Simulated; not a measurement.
Li3Sb

Method: PBE, scalar-relativistic; no spin polarisation; PAW, 420 eV, Γ-centred 10×10×10 mesh, 0.05 eV Gaussian smearing; PAW files: the program's generated set soft_2.

```cif
data_structure
_symmetry_space_group_name_H-M 'P 1'
_symmetry_Int_Tables_number 1
_cell_length_a 4.6316
_cell_length_b 4.6316
_cell_length_c 4.6316
_cell_angle_alpha 60.000
_cell_angle_beta 60.000
_cell_angle_gamma 60.000
_cell_volume 70.26
loop_
_atom_site_label
_atom_site_type_symbol
_atom_site_fract_x
_atom_site_fract_y
_atom_site_fract_z
_atom_site_occupancy
Li1 Li 0.50000 0.50000 0.50000 1
Li2 Li 0.25000 0.25000 0.25000 1
Li3 Li 0.75000 0.75000 0.75000 1
Sb1 Sb 0.00000 0.00000 0.00000 1
```

The chain of runs began from a cell as deposited in COD, expanded in volume.

The cell is relaxed to zero pressure at this level.

```yaml
Space_group: Fm-3m (No. 225)
Volume: 17.56 Å³/atom
Band_gap: 0.71 eV
Smallest_direct_gap: 2.29 eV
Bader_charges: Li 0.85, 0.83; Sb -2.51 e
Pressure_derivative_B0′: 3.9
```

Task: Estimate the formation energy from the elements (0 K, uncorrected) at this level of theory (PBE).

Result: -0.64 eV/atom.

Task: What does PBE give for the bulk modulus (Birch–Murnaghan)?

Result: 32 GPa.

Formal charges Li⁺, Sb³⁻ balance and leave closed shells on every ion, so a band insulator is expected, and the gap is 0.71 eV.

Bader charges against formal ones: Li +0.84 (+1), Sb −2.51 (−3). The cations give up 84 % of the formal charge; Bader charges stay under formal ones because the anions' density reaches into the cations' basins, though a share this high marks a strongly ionic bond.

Kohn–Sham gaps of semilocal functionals lie under measured ones, often by a third or more. Spin–orbit coupling, which matters for such heavy elements, is left out.

Timing: 5 of the runs behind this (PBE single point; inputs of 4 atoms) needed 0.91 to 9.2 s of wall time each (median 1 s), on 4 threads of Arm Neoverse V2. Launch command: `dft run input.yaml --threads 4 --pin off --max-ram 7168MiB --backend cpu --events-out ev --progress --plain --runs-dir out`. The hosts were shared, so the times are rough. The program was a development build.
